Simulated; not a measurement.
## Ni3Sn2S2, settings compared

Input:

```yaml
crystal:
  lattice:
    - [5.39115548, 0.0, 0.0]
    - [2.6399802, 4.70054088, 0.0]
    - [2.6399802, 1.54514866, 4.43932323]
  atoms:
    - { symbol: Sn, position: [0.5, 0.5, 0.5] }
    - { symbol: S, position: [0.215, 0.215, 0.215] }
    - { symbol: S, position: [0.785, 0.785, 0.785] }
    - { symbol: Sn, position: [0.0, 0.0, 0.0] }
    - { symbol: Ni, position: [0.0, 0.5, 0.5] }
    - { symbol: Ni, position: [0.5, 0.0, 0.5] }
    - { symbol: Ni, position: [0.5, 0.5, 0.0] }
kpoints:
  mp_grid: { grid: [4, 4, 4], shift: [0, 0, 0] }
magnetization:
  spin_polarized: true
scf:
  occupations: { method: fermi_dirac }
hamiltonian:
  pseudopotentials: { kind: paw }
  xc: r2scan
  hubbard: { projectors: atomic, sites: [{ species: Ni, l: d, u_eff: 4.05 }] }
basis:
  ecutwfc: 500
output:
  forces: true
  stress: true
  eigenvalues: true
relax:
  max_steps: 40
  cell: {}
```

Launch command:

```bash
dft run input.yaml --threads 1 --pin off --max-ram 2560MiB --backend cpu --events-out ev --progress --plain --runs-dir out
```

Origin of the cell: a database entry, scaled a little.

The smearing width isn't typed, so it takes its default of 0.1 eV.

Output of this run (shortened):

```
Warning: crystal.lattice misses the space group found at crystal.symmetry.tolerance 1.0e-5 in a digit that the deck types, which is why this is a warning: making the lattice exact moves one o […]
Pseudopotentials: kind: paw
Pseudopotential: Sn, paw, valence charge 14, recommended cutoff 500 eV (meta_gga), Sn.paw
Pseudopotential: S, paw, valence charge 6, recommended cutoff 500 eV (meta_gga), S.paw
Pseudopotential: Ni, paw, valence charge 18, recommended cutoff 500 eV (meta_gga), Ni.paw
Functional definition: r2SCAN
  exchange = r2scan_x(k0 = k0, k1 = k1, a1 = a1)
  correlation = r2scan_c
Crystal: 7 atoms, lattice volume = 112.498 Å³
Basis set: ecut = 500 eV, 2823 PW (Γ), exchange–correlation on 160×160×160 points (64 copies of the dense FFT grid, shifted against one another)
Bands: 57, of which v1, the nominal top of the filled ones, is band 47 counted from 1 (46 counted from 0)
[… 12 lines left out …]
Initial density: superposition of atomic densities (chi_scale 0.1, normalization cell, long waves kept (reshape's long-wave potential 0.01 eV rms))
Functional: x = r2scan, c = r2scan; τ floored in thin density (d = 2e-4 eV/Å³)
SCF iter   1: F=—  HF=-31433.246848 eV  Δρ=1.23e-1  dr2=6.78e1  dr2_τ=1.20e-1  dr2_m=0.00e0  M=0.000 μB ∫|m|=0.000 μB  defer=13
SCF iter   2: F=—  HF=-31424.251052 eV  Δρ=2.65e-2  dr2=7.69e0  dr2_τ=4.86e-2  dr2_m=0.00e0  M=0.000 μB ∫|m|=0.000 μB  defer=31
SCF iter   3: F=—  HF=-31422.940755 eV  Δρ=2.01e-2  dr2=4.78e0  dr2_τ=3.02e-3  dr2_m=0.00e0  M=0.000 μB ∫|m|=0.000 μB  defer=30
SCF iter   4: F=—  HF=-31418.413529 eV  Δρ=1.00e-1  dr2=3.13e0  dr2_τ=4.08e-2  dr2_m=4.86e0  M=4.458 μB ∫|m|=4.459 μB  defer=30
SCF iter   5: F=—  HF=-31421.430959 eV  Δρ=5.56e-2  dr2=1.21e0  dr2_τ=1.69e-2  dr2_m=1.37e0  M=1.258 μB ∫|m|=1.508 μB  defer=9
[… 9 lines left out …]
SCF iter  15: F=—  HF=-31423.200538 eV  Δρ=5.70e-5  dr2=1.80e-6  dr2_τ=1.33e-8  dr2_m=1.42e-6  M=0.545 μB ∫|m|=0.710 μB  defer=55
SCF iter  16: F=—  HF=-31423.200541 eV  Δρ=1.80e-5  dr2=3.88e-7  dr2_τ=4.23e-9  dr2_m=9.97e-8  M=0.541 μB ∫|m|=0.702 μB  defer=55
SCF iter  17: F=-31423.200541 eV  HF=-31423.200541 eV  Δρ=8.17e-6  dr2=8.47e-8  dr2_τ=3.41e-10  dr2_m=1.98e-8  M=0.540 μB ∫|m|=0.701 μB
SCF iter  18: F=-31423.200541 eV  HF=-31423.200541 eV  Δρ=1.38e-6  dr2=5.57e-10  dr2_τ=1.24e-11  dr2_m=1.26e-9  M=0.540 μB ∫|m|=0.700 μB
SCF iter  19: F=-31423.200541 eV  HF=-31423.200541 eV  Δρ=4.59e-7  dr2=4.22e-10  dr2_τ=1.43e-12  dr2_m=7.73e-11  M=0.539 μB ∫|m|=0.700 μB
relax step   1: F+E_penalty+E_count = -31423.200541 eV  Δ(F+E_penalty+E_count) = +0.000e0 eV  max|allowed force component| = 7.817e-1 eV/Å  Δτ_max = 0.0000 Å  P = -2.047 GPa  Ω = 112.498 Å³ […]
relax step   2: F+E_penalty+E_count = -31423.246820 eV  Δ(F+E_penalty+E_count) = -4.628e-2 eV  max|allowed force component| = 3.464e-1 eV/Å  Δτ_max = 0.0411 Å  P = -1.479 GPa  Ω = 113.123 Å³ […]
relax step   3: F+E_penalty+E_count = -31423.265109 eV  Δ(F+E_penalty+E_count) = -1.829e-2 eV  max|allowed force component| = 2.500e-3 eV/Å  Δτ_max = 0.0220 Å  P = +0.066 GPa  Ω = 112.257 Å³ […]
relax step   4: F+E_penalty+E_count = -31423.266805 eV  Δ(F+E_penalty+E_count) = -1.696e-3 eV  max|allowed force component| = 1.049e-2 eV/Å  Δτ_max = 0.0007 Å  P = +0.085 GPa  Ω = 112.326 Å³ […]
relax step   5: F+E_penalty+E_count = -31423.266987 eV  Δ(F+E_penalty+E_count) = -1.822e-4 eV  max|allowed force component| = 1.222e-4 eV/Å  Δτ_max = 0.0001 Å  P = -0.008 GPa  Ω = 112.450 Å³ […]
relax step   6: F+E_penalty+E_count = -31423.266935 eV  Δ(F+E_penalty+E_count) = +5.176e-5 eV  max|allowed force component| = 9.292e-5 eV/Å  Δτ_max = 0.0000 Å  P = -0.007 GPa  Ω = 112.450 Å³  stress off target by 1.07e-2 GPa […]
SCF 7 converged in 6 iterations: F = -31423.266935 eV  dr2 = 1.65e-11
basis re-selected at this cell: Δ(F+E_penalty+E_count) = +5.176e-5 eV, ΔP = +0.002 GPa vs the last step (what re-selecting the basis moved, of the pressure what is left beyond the Pulay corre […]
SCF converged after 6 iterations
Magnetization: 0.3110 μB (47.1555 up, 46.8445 down)
Absolute magnetization: 0.3720 μB (∫|ρ↑−ρ↓|, with the PAW one-centre terms)
Spin contamination: 0.0070 ħ² per cell (⟨S²⟩ above its minimum at these occupations)
Per-site moments (μB) at R_I (Å): [(0.010554, 1.107637), (0.009681, 0.892235), (0.009681, 0.892235), (0.005249, 1.127484), (0.087590, 0.892235), (0.087590, 0.892235), (0.087590, 0.892235)]
Free energy (F): -31423.266935 eV
Harris-Foulkes:  -31423.266935 eV  (|F-HF|=2.55e-11)
Internal energy: -31423.158742 eV  (E = F + TS)
E sigma→0 (E₀):  -31423.212838 eV
Entropy (-TS):   -0.108194 eV (-15.456 meV/atom)
Fermi energy:    13.160905 eV
--- Per-component energies (eV) ---
  E_band       = -1249.224199
  E_kinetic    = 1451.254184
  E_local      = -16012.983405  (includes V_loc(G=0)·N_el)
  E_nonlocal   = 1942.843879
  E_hartree    = 7294.785567
  E_xc         = -1170.280939
  E_vxc        = -750.111650  (∫ρ·V_xc dr)
  E_hubbard    = 3.994776  (on-site DFT+U / exact-exchange correction)
  E_vhub       = -48.173153  (the Hubbard potential's part of the band-sum identity)
  E_paw        = -14497.586607  (= ΣΔE_a)
  E_vpaw       = -2469.494540  (= ΣTr[D̂ρ^β])
  E_aug_tail   = 0.000693  (compensation charges beyond the density's cutoff)
  E_vtau       = 47.868084  (kinetic-family band-sum trace: ∫τ·v_τ [+ j·A + Jᵃ·Aᵃ] dr)
  E_ewald      = -10435.537791
  E_core_change = 0.350900  (= ΣΔE_core)
  E_smearing   = -0.108194  (= −TS)
  Σ components = -31423.266935   (vs F -31423.266935, Δ=0.00e0)
--- Forces (eV/Å), atoms counted from 1 ---
  atom   1  Sn     0.000000    -0.000000    -0.000000
  atom   2  S      0.000093     0.000054     0.000039
  atom   3  S     -0.000093    -0.000054    -0.000039
  atom   4  Sn    -0.000000     0.000000    -0.000000
  atom   5  Ni     0.000000     0.000000    -0.000000
  atom   6  Ni     0.000000     0.000000    -0.000000
  atom   7  Ni     0.000000    -0.000000    -0.000000
  max |Σ_I F_I| component: 4.62e-18 eV/Å
--- Stress (GPa, compression-positive) ---
       -0.002533       0.004764       0.003386
        0.004764      -0.007885       0.001982
        0.003386       0.001982      -0.009265
  P = ⅓ Tr σ = -0.0066 GPa (-0.066 kbar)
Occupation matrices written to <dir>
--- Relaxed structure (5 steps of the walk, 5 accepted, 1 SCFs on fresh bases) ---
  F+E_penalty+E_count = -31423.266935 eV   max|allowed force component| = 9.292e-5 eV/Å   (the final SCF, on the basis selected at the relaxed cell)
  cell:  # Å, volume = 112.4501 Å³
    - [5.370282, -0.023873, -0.016968]
    - [2.608944, 4.694029, -0.016966]
    - [2.608944, 1.526985, 4.438752]
  atoms:
    - { symbol: Sn, position: [0.500000, 0.500000, 0.500000], spin: 0.02 }
    - { symbol: S, position: [0.219851, 0.219851, 0.219851], spin: 0.02 }
    - { symbol: S, position: [0.780149, 0.780149, 0.780149], spin: 0.02 }
    - { symbol: Sn, position: [1.277e-19, 0.0, -1.090e-19], spin: 0.0 }
    - { symbol: Ni, position: [1.110e-16, 0.500000, 0.500000], spin: 0.16 }
    - { symbol: Ni, position: [0.5, 0.0, 0.500000], spin: 0.16 }
    - { symbol: Ni, position: [0.5, 0.500000, 0.0], spin: 0.16 }
```

The same input was run again with these changes:

1. `relax.f_tol` default → 0.1; `relax.max_displacement` default → 0.5
2. `scf.convergence.dr2_threshold` default → 1.0e-08
3. `scf.n_extra_bands` default → 32; `scf.convergence.dr2_threshold` default → 1.0e-05

```json
{"run": "base", "end": "converged", "SCF iterations": "77", "volume (Å³/atom)": "16.06", "max force component (eV/Å)": "0.000", "gap on mesh (eV)": "none", "moment (μB)": "0.31", "ΔE(σ→0) (meV/atom)": "0"}
{"run": "1", "end": "converged", "SCF iterations": "77", "volume (Å³/atom)": "16.06", "max force component (eV/Å)": "0.000", "gap on mesh (eV)": "none", "moment (μB)": "0.31", "ΔE(σ→0) (meV/atom)": "0.00"}
{"run": "2", "end": "converged", "SCF iterations": "80", "volume (Å³/atom)": "16.06", "max force component (eV/Å)": "0.000", "gap on mesh (eV)": "none", "moment (μB)": "0.31", "ΔE(σ→0) (meV/atom)": "0.00"}
{"run": "3", "end": "converged", "SCF iterations": "57", "volume (Å³/atom)": "16.07", "max force component (eV/Å)": "0.000", "gap on mesh (eV)": "none", "moment (μB)": "0.31", "ΔE(σ→0) (meV/atom)": "-0.01"}
```

Energies are compared only where functional, datasets, charge and starting cell are the same.

Caveats of the base run: one start, so the magnetic state may not be the lowest; spin is on but no moment was typed; the k mesh is coarse if the cell is a metal; the relaxation held the start's symmetry, so the end may be a saddle point.

Run 3: the SCF threshold is loose for forces.

The base run ran for 99 s of wall time on 1 CPU thread(s) of a shared host, from the program's own first density.
